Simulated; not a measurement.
A 6-atom cell of PdP2 (C2/c) from a materials database, relaxed with r2SCAN in a PAW code. Space group C2/c (No. 15), monoclinic; a = 6.892 Å, b = 5.864 Å, c = 5.886 Å, β = 121.7° in the conventional setting, 16.87 Å³ an atom. Around P lie 2 P at 2.21–2.23 Å and 2 Pd at 2.35 Å; around Pd lie 4 P at 2.35 Å.

The axes x, y and z are those of this cell:
```yaml
crystal:
  lattice:
    - [3.44593, -2.93219, -0.00012]
    - [3.44593, 2.93219, -0.00012]
    - [-3.09177, 0.00000, 5.00914]
  atoms:
    - { symbol: P, position: [0.06218, 0.31038, 0.33402] }
    - { symbol: P, position: [0.68962, 0.93782, 0.16598] }
    - { symbol: P, position: [0.31038, 0.06218, 0.83402] }
    - { symbol: P, position: [0.93782, 0.68962, 0.66598] }
    - { symbol: Pd, position: [0.50000, 0.00000, 0.50000] }
    - { symbol: Pd, position: [0.00000, 0.50000, 0.00000] }
```

Unstrained: PBE gives an indirect gap of 0.330 eV, from k = (0.174, -0.198, 0.018) to k = (0.266, 0.266, 0.336); the least direct gap is 0.717 eV at k = (0.266, 0.266, 0.336). With r2SCAN the valence top lies at k = (0.174, -0.198, 0.018) and the conduction bottom at k = (0.266, 0.266, 0.336), 0.555 eV higher; the smallest vertical gap, at k = (0.266, 0.266, 0.336), is 0.961 eV. The HSE06 gap is indirect, 1.003 eV (k = (0.174, -0.198, 0.018) to k = (0.266, 0.266, 0.336)), below the direct gap of 1.387 eV at L₂. Meshes: PBE 6×6×6, r2SCAN 6×6×6, HSE06 4×4×4. Strains are changes of length per length. After each strain the atoms were relaxed again with r2SCAN in this cell and within any symmetry left, so distortions that break it or need a larger cell weren't tested; points keep the names that they have in the unstrained zone. The values are computed, spin-unpolarised, and not measurements.

Q: Apply uniaxial +4.75 % along x, other directions held. How far does the gap move, against the unstrained cell?

A: PBE: the gap goes from 0.330 to 0.299 eV (-0.031 eV); the edges go from (0.174, -0.198, 0.018) → (0.266, 0.266, 0.336) to (0.198, -0.203, 0.005) → (0.272, 0.273, 0.311). r2SCAN: the gap goes from 0.555 to 0.522 eV (-0.033 eV); the edges go from (0.174, -0.198, 0.018) → (0.266, 0.266, 0.336) to (0.198, -0.203, 0.005) → (0.272, 0.273, 0.311). HSE06: the gap goes from 1.003 to 0.955 eV (-0.048 eV); the edges go from (0.174, -0.198, 0.018) → (0.266, 0.266, 0.336) to (0.198, -0.203, 0.005) → (0.272, 0.273, 0.311). The r2SCAN energy rises by 16.1 meV an atom.

Q: Estimate what epitaxial +4.66 % in the xy plane, free normal strain -3.96 % does to the gap.

A: PBE: the gap goes from 0.330 to 0.190 eV (-0.140 eV); the edges go from (0.174, -0.198, 0.018) → (0.266, 0.266, 0.336) to (0.174, -0.177, 0.003) → (-0.039, 0.367, 0.404). r2SCAN: the gap goes from 0.555 to 0.344 eV (-0.211 eV); the edges go from (0.174, -0.198, 0.018) → (0.266, 0.266, 0.336) to (0.174, -0.177, 0.003) → (-0.039, 0.367, 0.404). HSE06: the gap goes from 1.003 to 0.906 eV (-0.097 eV); the edges go from (0.174, -0.198, 0.018) → (0.266, 0.266, 0.336) to (0.174, -0.177, 0.003) → (-0.039, 0.367, 0.404). The r2SCAN energy rises by 45.6 meV an atom.

Q: Estimate what isotropic -1.55 % on every length does to the gap.

A: PBE: the gap goes from 0.330 to 0.268 eV (-0.062 eV); the edges go from (0.174, -0.198, 0.018) → (0.266, 0.266, 0.336) to (0.151, -0.224, 0.055) → (0.267, 0.268, 0.341). r2SCAN: the gap goes from 0.555 to 0.490 eV (-0.065 eV); the edges go from (0.174, -0.198, 0.018) → (0.266, 0.266, 0.336) to (0.151, -0.224, 0.055) → (0.267, 0.268, 0.341). HSE06: the gap goes from 1.003 to 0.918 eV (-0.085 eV); the edges go from (0.174, -0.198, 0.018) → (0.266, 0.266, 0.336) to (0.151, -0.224, 0.055) → (0.267, 0.268, 0.341). The r2SCAN energy rises by 16.4 meV an atom.

Spin-orbit coupling is left out.

Where an edge lies off the special points, it is a point of the mesh or the k point where a search put PBE's edge or least direct gap, reused for the other functionals, whose own edges may lie a little apart.

Coordinates of k points refer to the reciprocal vectors of the primitive cell of the runs.

The meshes of the hybrids are coarse, so their gaps aren't converged to the digits shown.

Wall times with 6 atoms in the input: PBE single point (4 runs), 3.8 to 4.7 s each; r2SCAN single point (4 runs), 8.6 to 11 s each; HSE06 single point (4 runs), 77 to 83 s each. They ran on 4 threads of Arm Neoverse V2. Launch command: `dft run input.yaml --threads 4 --pin off --max-ram 4608MiB --backend cpu --events-out ev --progress --plain --runs-dir out`. This isn't a like-for-like benchmark. The hosts were shared, and the program was a development build.
